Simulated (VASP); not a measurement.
Here is a VASP 6.6.1 calculation.

The input INCAR:

```
SYSTEM = TiH
  PREC = Accurate
  ENCUT = 520
  EDIFF = 1E-6
  ISMEAR = 0
  SIGMA = 0.15
  LREAL = .FALSE.
  LASPH = .TRUE.
  NELM = 100
  ALGO = Fast
  ISIF = 2
  LWAVE = .FALSE.
  LCHARG = .FALSE.
  GGA = CA
  NBANDS = 14
```

The input KPOINTS:

```
Automatic mesh
0
G
  18 18 18
  0 0 0
```

File POSCAR:

```
TiH
1.0
    0.0000000000      2.0516219871      2.0516219871
    2.0516219871      0.0000000000      2.0516219871
    2.0516219871      2.0516219871      0.0000000000
Ti H
1 1
Direct
   -0.0005727448      0.0005727448      0.0013364046
    0.5271979928      0.4728020072      0.4365380168
```

Potentials or basis: VASP PAW LDA potentials, release 64 (Ti_sv, H).

Launch:

```bash
$ cat potpaw_LDA.64/Ti_sv/POTCAR potpaw_LDA.64/H/POTCAR > POTCAR
$ mpirun -np 1 vasp_std > vasp.out
```

Question: Predict the pressure.

Answer: 1.8 GPa.

Question: What does it give for the band gap on the k mesh?

Answer: None (metal or under the smearing width).

Question: What does it give for the largest force?

Answer: 0.769 eV/Å.

Forces in eV/Å, atoms in the order of the input:
```
Ti  -0.738 -0.216  0.000
H    0.738  0.216  0.000
```

Timing: the LDA single point behind this (2 atoms in its input) needed 9.6 min of wall time on one MPI rank of Intel Xeon Platinum 8375C (Ice Lake). The host was shared, so the time is rough.
